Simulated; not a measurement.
A series in volume scale on W

Free energy against uniform scaling of the volume at fixed shape and fractions; periodic cell, basis, potentials, k mesh and filling as listed. The results are calculated, by an electronic-structure code.

The cell before it is scaled or strained (space group Fm-3m, No. 225):
```
CELL_PARAMETERS angstrom
0.00000 2.03000 2.03000
2.03000 0.00000 2.03000
2.03000 2.03000 0.00000
ATOMIC_POSITIONS crystal
W 0.00000 0.00000 0.00000
```

Settings of every row: functional PBE; dispersion none; potentials all-electron LAPW; k mesh 12x12x12; k shift 0x0x0; occupations gaussian; smearing width 0.05 eV; spin none.

Limits: coarse k mesh, up to 40 meV an atom off; no spin-orbit coupling, which can matter with elements this heavy.

```csv
row,volume scale,V (Å³/atom),energy above lowest point (meV/atom)
1,0.92,15.392,?
2,0.96,16.062,2
3,1,16.731,0
4,1.04,17.4,41.4
5,1.08,18.069,118.9
```

Question: what energy above lowest point should row 1 give?

Worked fit of energy above lowest point. Take u = (V_r/V)^(2/3) − 1 with V_r = 17.066 Å³ an atom, which is twice the finite (Eulerian) strain; such expansions in the strain, on which the Birch-Murnaghan equation of state is built, carry the rest volume and the bulk modulus. The shown rows have u = 0.04125, 0.0133, -0.01284, -0.03736. Least squares give energy above lowest point = 15.8 − 1606.2 × u + 30845 × u² meV/atom; a straight line predicts inner rows, each left out in turn, worse (root mean square 30 against 0.24 meV/atom). The rows lie off it by 0.0, 0.1, -0.1, 0.0. Its lowest point lies at u = 0.0260, or V = 16.42 Å³ an atom, and the curvature there gives the bulk modulus at fixed shape and fractions, B = (4/9)(1 + u)² E″(u)/V = 282 GPa. The withheld row has u = 0.07125, so the fit gives 15.8 − 1606.2 × (0.07125) + 30845 × (0.07125)² = 57.9 meV/atom.

The calculation gave 57.3 meV/atom. The fit lies 0.6 meV/atom (1 % of the value, 0.5 % of the column's range) above it; its largest miss of a shown row is 0.1 meV/atom. This row lies beyond the range of the fit.

Run times: 5 timed runs behind this took 9.7 to 12 s of wall time each (median 11 s), on one thread of Arm Neoverse V1. The hosts were shared with other jobs. The program was a development build.
